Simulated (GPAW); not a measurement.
# SiC (Moissanite 3C) (F-43m) in GPAW: notebook, part 3 of 4

GPAW 26.7.0. The steps go on from the part before.

**5. Elastic constants, MS2, 10.35 Å³/atom**

Contents of run.py:

```python
import json
import numpy as np
import spglib
from ase.constraints import FixSymmetry
from ase.filters import FrechetCellFilter
from ase.io import write
from ase.optimize import BFGS
from ase.spacegroup import crystal
from ase.stress import full_3x3_to_voigt_6_stress, voigt_6_to_full_3x3_strain, voigt_6_to_full_3x3_stress
from ase.units import GPa
from gpaw import GPAW, PW

# Si 4a
# C 4c
atoms = crystal(['Si', 'C'],
                basis=[[0.0, 0.0, 0.0],
                       [0.25, 0.25, 0.25]],
                spacegroup=216, setting=1,  # F-43m
                cellpar=[4.358, 4.358, 4.358, 90.0, 90.0, 90.0],
                primitive_cell=True)

calc = GPAW(mode=PW(800),
            xc='MGGA_X_MS2+GGA_C_REGTPSS',
            kpts={'size': (7, 7, 7), 'gamma': True},
            occupations={'name': 'fermi-dirac', 'width': 0.05},
            nbands=11,
            convergence={'density': 1e-06, 'eigenstates': 1e-09},
            maxiter=150,
            txt='gpaw.txt')
atoms.calc = calc
atoms.set_constraint(FixSymmetry(atoms))
BFGS(FrechetCellFilter(atoms), trajectory='relax.traj', logfile='-').run(fmax=0.005, steps=40)
atoms.set_constraint()
energy = atoms.get_potential_energy()
forces = atoms.get_forces()
stress = atoms.get_stress()
calc.write('gs.gpw')
write('result.traj', atoms)
print('Cell:', atoms.cell.cellpar().round(4))
print(atoms.get_scaled_positions().round(5))

gpts = tuple(int(n) for n in calc.get_number_of_grid_points())
cell = atoms.cell[:].T
dataset = spglib.get_symmetry((atoms.cell[:], atoms.get_scaled_positions(), atoms.numbers), symprec=1e-4)
rotations = [cell @ w @ np.linalg.inv(cell) for w in dataset['rotations']]
strains, clamped, relaxed = [], [], []
for v in [0, 3]:
    for e in (-0.01, 0.01):
        voigt = np.zeros(6)
        voigt[v] = e
        F = voigt_6_to_full_3x3_strain(voigt)
        a = atoms.copy()
        a.set_cell(atoms.cell[:] @ F, scale_atoms=True)
        c = GPAW(mode=PW(800),
                 xc='MGGA_X_MS2+GGA_C_REGTPSS',
                 kpts={'size': (7, 7, 7), 'gamma': True},
                 occupations={'name': 'fermi-dirac', 'width': 0.05},
                 nbands=11,
                 convergence={'density': 1e-06, 'eigenstates': 1e-09},
                 maxiter=150,
                 gpts=gpts,
                 txt=f'strain-{v}{e:+.3f}.txt')
        a.calc = c
        s0 = s1 = a.get_stress() - stress
        BFGS(a, logfile=None).run(fmax=0.003, steps=25)
        s1 = a.get_stress() - stress
        print(v, e, 'clamped', (s0 / GPa).round(3), 'relaxed', (s1 / GPa).round(3), flush=True)
        for R in rotations:  # images under the point group
            eps = R @ (F - np.eye(3)) @ R.T
            strains.append(full_3x3_to_voigt_6_stress(eps) * [1, 1, 1, 2, 2, 2])
            for s, rows in ((s0, clamped), (s1, relaxed)):
                rows.append(full_3x3_to_voigt_6_stress(R @ voigt_6_to_full_3x3_stress(s) @ R.T))

C0, C = (np.linalg.lstsq(np.array(strains), np.array(s), rcond=None)[0].T / GPa for s in (clamped, relaxed))
print('Clamped-ion Cij (GPa):')
print(C0.round(1))
print('Relaxed-ion Cij (GPa):')
print(C.round(1))
json.dump({'clamped': C0.tolist(), 'relaxed': C.tolist()}, open('elastic.json', 'w'))
```

Potentials or basis: GPAW PAW data sets (gpaw-data 1.2.1), pw.

Launch:

```sh
> OMP_NUM_THREADS=1 python run.py
```

gpaw.txt:

```text
__  _  _
 | _ |_)|_||  |
 |__||  | ||/\| - 26.7.0

Input parameters:
  mode=PW(ecut=800.0),
  convergence={'density': 1e-06, 'eigenstates': 1e-09},
  kpts=MonkhorstPack(size=(7, 7, 7), gamma=True),
  maxiter=150,
  nbands=11,
  occupations=Occupations(name='fermi-dirac', width=0.05),
  xc=XC(name='MGGA_X_MS2+GGA_C_REGTPSS')

Diagonalizing LCAO Hamiltonian
Converting LCAO to pw mode

           C
       Si

Atoms  # Å, Bohr magnetons
|   | symbol |        x |        y |        z |    initial magnetic moments |
|---|--------|----------|----------|----------|-----------------------------|
| 0 |     Si | 0.000000 | 0.000000 | 0.000000 | ( 0.0000,  0.0000,  0.0000) |
| 1 |      C | 1.089500 | 1.089500 | 1.089500 | ( 0.0000,  0.0000,  0.0000) |

Unit cell  # Å
| periodic |        x |        y |        z |  lengths |    angles |
|----------|----------|----------|----------|----------|-----------|
|      yes | 0.000000 | 2.179000 | 2.179000 | 3.081571 | 60.000000 |
|      yes | 2.179000 | 0.000000 | 2.179000 | 3.081571 | 60.000000 |
|      yes | 2.179000 | 2.179000 | 0.000000 | 3.081571 | 60.000000 |

Number of symmetries: 24
Symmetry operations  # r_c * U_cc + t_c -> r_c
|    | kind |            matrix            |
|----|------|------------------------------|
|  0 |  E   |  1, 0, 0,  0, 1, 0,  0, 0, 1 |
|  1 |  σ   |  1, 0, 0,  0, 0, 1,  0, 1, 0 |
|  2 |  σ   |  1, 0,-1,  0, 1,-1,  0, 0,-1 |
|  3 |  C3  |  1, 0,-1,  0, 0,-1,  0, 1,-1 |
|  4 |  C3  |  1,-1, 0,  0,-1, 1,  0,-1, 0 |
|  5 |  σ   |  1,-1, 0,  0,-1, 0,  0,-1, 1 |
|  6 |  σ   |  0, 1, 0,  1, 0, 0,  0, 0, 1 |
|  7 |  C3  |  0, 1, 0,  0, 0, 1,  1, 0, 0 |
|  8 |  C2  |  0, 1,-1,  1, 0,-1,  0, 0,-1 |
[... 146 lines left out ...]
SCF iterations
|iter     | |      energy | eigst |  dens |
|---------|-|-------------|-------|-------|
|iter:   1| |  -30.708083 | -0.07 |       |
|iter:   2| |  -21.468447 | -1.01 | -0.58 |
|iter:   3| |  -21.367316 | -0.44 | -0.62 |
|iter:   4| |  -21.071553 | -1.30 | -0.87 |
|iter:   5| |  -21.133532 | -2.56 | -1.28 |
|iter:   6| |  -21.134342 | -3.38 | -2.14 |
|iter:   7| |  -21.134538c| -4.45 | -2.50 |
|iter:   8| |  -21.134553c| -6.23 | -3.45 |
|iter:   9| |  -21.134554c| -7.16 | -3.97 |
[... 250 lines left out ...]
|iter:  13| |  -21.134692c| -7.31 | -3.81 |
|iter:  14| |  -21.134692c| -8.58 | -4.63 |
|iter:  15| |  -21.134692c| -9.84c| -4.97 |
|iter:  16| |  -21.134692c| -9.02c| -5.55 |
|iter:  17| |  -21.134692c|-10.39c| -6.50c|

Converged in 17 steps
Energy contributions relative to reference atoms: (reference = -8913.972366)

Energy contributions:
  Kinetic:          11.960676
  Coulomb:          -9.432954
  Zero:             -0.039463
  External:          0.000000
  Xc:              -23.622951
  Entropy:          -0.000000
  Spinorbit:         0.000000
  ----------------------------
  Free energy:     -21.134692
  Extrapolated:    -21.134692
[... 33 lines left out ...]
Forces  # eV/Ang
|        x |        y |        z |
|----------|----------|----------|
| -0.00000 |  0.00000 | -0.00000 |  # Si   0
|  0.00000 | -0.00000 | -0.00000 |  # C    1

Interpolating wave functions to new cell

           C
       Si

Atoms  # Å, Bohr magnetons
|   | symbol |        x |        y |        z |    initial magnetic moments |
|---|--------|----------|----------|----------|-----------------------------|
| 0 |     Si | 0.000000 | 0.000000 | 0.000000 | ( 0.0000,  0.0000,  0.0000) |
| 1 |      C | 1.090742 | 1.090742 | 1.090742 | ( 0.0000,  0.0000,  0.0000) |

Unit cell  # Å
| periodic |        x |        y |        z |  lengths |    angles |
|----------|----------|----------|----------|----------|-----------|
|      yes | 0.000000 | 2.181484 | 2.181484 | 3.085085 | 60.000000 |
|      yes | 2.181484 | 0.000000 | 2.181484 | 3.085085 | 60.000000 |
|      yes | 2.181484 | 2.181484 | 0.000000 | 3.085085 | 60.000000 |

Number of symmetries: 24
Symmetry operations  # r_c * U_cc + t_c -> r_c
|    | kind |            matrix            |
|----|------|------------------------------|
|  0 |  E   |  1, 0, 0,  0, 1, 0,  0, 0, 1 |
|  1 |  σ   |  1, 0, 0,  0, 0, 1,  0, 1, 0 |
|  2 |  σ   |  1, 0,-1,  0, 1,-1,  0, 0,-1 |
|  3 |  C3  |  1, 0,-1,  0, 0,-1,  0, 1,-1 |
|  4 |  C3  |  1,-1, 0,  0,-1, 1,  0,-1, 0 |
|  5 |  σ   |  1,-1, 0,  0,-1, 0,  0,-1, 1 |
|  6 |  σ   |  0, 1, 0,  1, 0, 0,  0, 0, 1 |
|  7 |  C3  |  0, 1, 0,  0, 0, 1,  1, 0, 0 |
|  8 |  C2  |  0, 1,-1,  1, 0,-1,  0, 0,-1 |
[... 148 lines left out ...]
|---------|-|-------------|-------|-------|
|iter:   1| |  -36.404760 | -0.52 |       |
|iter:   2| |  -21.129875 | -0.92 | -1.44 |
|iter:   3| |  -21.135014 | -3.12 | -2.40 |
|iter:   4| |  -21.134930 | -5.12 | -2.51 |
|iter:   5| |  -21.134857c| -5.29 | -2.57 |
|iter:   6| |  -21.134838c| -5.27 | -2.77 |
|iter:   7| |  -21.134839c| -6.60 | -3.09 |
|iter:   8| |  -21.134836c| -6.94 | -3.19 |
|iter:   9| |  -21.134836c| -7.47 | -3.37 |
|iter:  10| |  -21.134837c| -8.07 | -3.39 |
|iter:  11| |  -21.134837c| -7.63 | -3.47 |
|iter:  12| |  -21.134837c| -7.61 | -3.71 |
|iter:  13| |  -21.134838c| -7.88 | -4.18 |
|iter:  14| |  -21.134838c| -8.87 | -4.65 |
|iter:  15| |  -21.134838c|-10.26c| -5.38 |
|iter:  16| |  -21.134838c| -9.67c| -6.02c|

Converged in 16 steps
Energy contributions relative to reference atoms: (reference = -8913.972366)

Energy contributions:
  Kinetic:          11.714980
  Coulomb:          -9.242384
  Zero:             -0.039275
  External:          0.000000
  Xc:              -23.568159
  Entropy:          -0.000000
  Spinorbit:         0.000000
  ----------------------------
  Free energy:     -21.134838
  Extrapolated:    -21.134838
[... 33 lines left out ...]
Forces  # eV/Ang
|        x |        y |        z |
|----------|----------|----------|
| -0.00000 |  0.00000 |  0.00000 |  # Si   0
|  0.00000 | -0.00000 | -0.00000 |  # C    1

# Writing to gs.gpw (mode='')
```

stdout:

```text
Step          Energy          fmax
BFGS:    0      -21.134554        0.051131
BFGS:    1      -21.134692        0.034743
BFGS:    2      -21.134838        0.000101
Cell: [ 3.0851  3.0851  3.0851 60.     60.     60.    ]
[[0.   0.   0.  ]
 [0.25 0.25 0.25]]
0 -0.01 clamped [-4.133 -1.453 -1.453  0.     0.     0.   ] relaxed [-4.133 -1.453 -1.453  0.     0.     0.   ]
0 0.01 clamped [4.088 1.329 1.329 0.    0.    0.   ] relaxed [4.088 1.329 1.329 0.    0.    0.   ]
3 -0.01 clamped [-0.017 -0.037 -0.037 -2.802  0.     0.   ] relaxed [-1.000e-03 -2.300e-02 -2.300e-02 -2.533e+00  0.000e+00  0.000e+00]
3 0.01 clamped [-0.017 -0.037 -0.037  2.801  0.    -0.   ] relaxed [-1.000e-03 -2.300e-02 -2.300e-02  2.533e+00  0.000e+00 -0.000e+00]
Clamped-ion Cij (GPa):
[[411.1 139.1 139.1  -0.    0.   -0. ]
 [139.1 411.1 139.1  -0.    0.   -0. ]
 [139.1 139.1 411.1  -0.    0.   -0. ]
 [  0.   -0.    0.  280.1  -0.    0. ]
 [  0.   -0.   -0.   -0.  280.1   0. ]
 [  0.    0.    0.    0.    0.  280.1]]
Relaxed-ion Cij (GPa):
[[411.1 139.1 139.1  -0.    0.   -0. ]
 [139.1 411.1 139.1  -0.    0.   -0. ]
 [139.1 139.1 411.1  -0.    0.   -0. ]
 [  0.   -0.    0.  253.3  -0.    0. ]
 [  0.   -0.   -0.   -0.  253.3   0. ]
 [  0.    0.   -0.    0.    0.  253.3]]
```

strain-0+0.010.txt:

```text
__  _  _
 | _ |_)|_||  |
 |__||  | ||/\| - 26.7.0

Input parameters:
  mode=PW(ecut=800.0),
  convergence={'density': 1e-06, 'eigenstates': 1e-09},
  gpts=array([21, 21, 21]),
  kpts=MonkhorstPack(size=(7, 7, 7), gamma=True),
  maxiter=150,
[... 217 lines left out ...]
Transition (v -> c):
  (s=0, k=0, n=3, [0.00, 0.00, 0.00]) -> (s=0, k=36, n=4, [0.43, 0.43, 0.00])
Direct/indirect transitions are different
Direct gap: 4.988 eV
Transition at: (s=0, k=3, n=3, [0.00, 0.43, 0.43])

Stress tensor  # eV/Ang^3
|        x |        y |        z |
|----------|----------|----------|
| 0.025506 | 0.000000 | 0.000000 |
| 0.000000 | 0.008285 | 0.000000 |
| 0.000000 | 0.000000 | 0.008285 |

Forces  # eV/Ang
|       x |       y |       z |
|---------|---------|---------|
| 0.00000 | 0.00000 | 0.00000 |  # Si   0
| 0.00000 | 0.00000 | 0.00000 |  # C    1
```

Wall time 8.2 min (1 thread of AMD EPYC 7B13 (Zen 3), shared host); peak memory 0.47 GiB.

Results:

* Free energy: -21.1348 eV
* Relaxed volume: 10.38 Å³/atom
* Relaxed cell: a = 3.085 Å, b = 3.085 Å, c = 3.085 Å, α = 60.00°, β = 60.00°, γ = 60.00°
* Space group after relaxing (to 0.05 Å): F-43m (No. 216)
* Pressure after relaxing: 0.0 GPa
* Band gap on the k mesh: 1.92 eV, indirect (least direct gap 5.02 eV)
* Elastic constants C11, C12, C44: 411, 139, 253 GPa
* Voigt bulk modulus: 230 GPa
* Bulk modulus (Hill): 230 GPa
* Shear modulus (Hill): 197 GPa
* Young's modulus: 460 GPa
* Poisson's ratio (from the elastic constants): 0.17

Caveat: the density grid can change from cell to cell, which puts small steps into energies and stress; the PAW data sets were made with another functional, which shifts forces and pressure a little; an odd mesh through Γ misses points on the zone boundary, where band edges often lie.

(Continued in part 4 of 4.)
